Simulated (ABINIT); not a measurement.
Write the native input for ABINIT 10.8.3 (patched build) that does the following.

| Item | Value |
| --- | --- |
| Task | band structure |
| Functional | LDA |
| Potentials or basis | JTH PAW PBE v2.0 |
| Cutoff | 707 eV |
| k mesh | 8 × 8 × 8 |
| Occupations | fermi-dirac, width 0.05 eV |
| Spin | no spin polarisation |
| Fine-grid cutoff | 1306.15 eV |

Crystal: InRh.

```
In Rh
1.0
     3.19600    0.00000    0.00000
     0.00000    3.19600    0.00000
     0.00000    0.00000    3.19600
In Rh
1 1
Direct
  0.50000 0.50000 0.50000
  0.00000 0.00000 0.00000
```

The input as run:

run.abi

```
# Datasets: ground state, then fixed potential
ndtset 2

# Pseudopotentials
pp_dirpath "./"
pseudos "In.GGA_PBE-JTH.xml, Rh.GGA_PBE-JTH.xml"

# Structure
acell 6.0395646943 6.0395646943 6.0395646943
rprim
     1.0000000000     0.0000000000     0.0000000000
     0.0000000000     1.0000000000     0.0000000000
     0.0000000000     0.0000000000     1.0000000000
ntypat 2
znucl 49 45
natom 2
typat 1 2
xred
     0.5000000000     0.5000000000     0.5000000000
     0.0000000000     0.0000000000     0.0000000000

# Plane-wave basis
ecut 26.0
pawecutdg 48.0

# Exchange and correlation
ixc 7

# Bands and occupations
occopt 3
tsmear 0.05 eV

# SCF cycle
nstep 100

# Output
iomode 3
prtwf 0
prteig 0
prtebands 0
enunit 1
prtden1 1

# Dataset 1
kptopt1 1
ngkpt1 8 8 8
nshiftk1 1
shiftk1 0.0 0.0 0.0
nband1 19
tolvrs1 1.0e-9

# Dataset 2: bands along G-X-M-G-R-X
iscf2 -2
getden2 1
nband2 25
nbdbuf2 4
tolwfr2 1.0e-11
kptopt2 -5
ndivsm2 8
prteig2 1
prtvol2 -3
kptbounds2
     0.0000000000     0.0000000000     0.0000000000
     0.0000000000     0.5000000000     0.0000000000
     0.5000000000     0.5000000000     0.0000000000
     0.0000000000     0.0000000000     0.0000000000
     0.5000000000     0.5000000000     0.5000000000
     0.0000000000     0.5000000000     0.0000000000
```

Potentials or basis: JTH PAW PBE v2.0.

Launch:

```bash
$ abinit run.abi > log 2>&1
```

Results of the run:

* Pressure: -6.2 GPa
* Band gap on the k mesh: none (metal or under the smearing width)
* Valence electrons inside the program's atomic spheres: In 11.35; Rh 14.96

Caveat: the PAW data sets were made with another functional, which shifts forces and pressure a little; spin-orbit coupling is left out, which moves the levels of the heavy elements.

Wall time 62 s on 1 thread of Arm Neoverse V1 (shared host), peak memory 0.1 GiB.
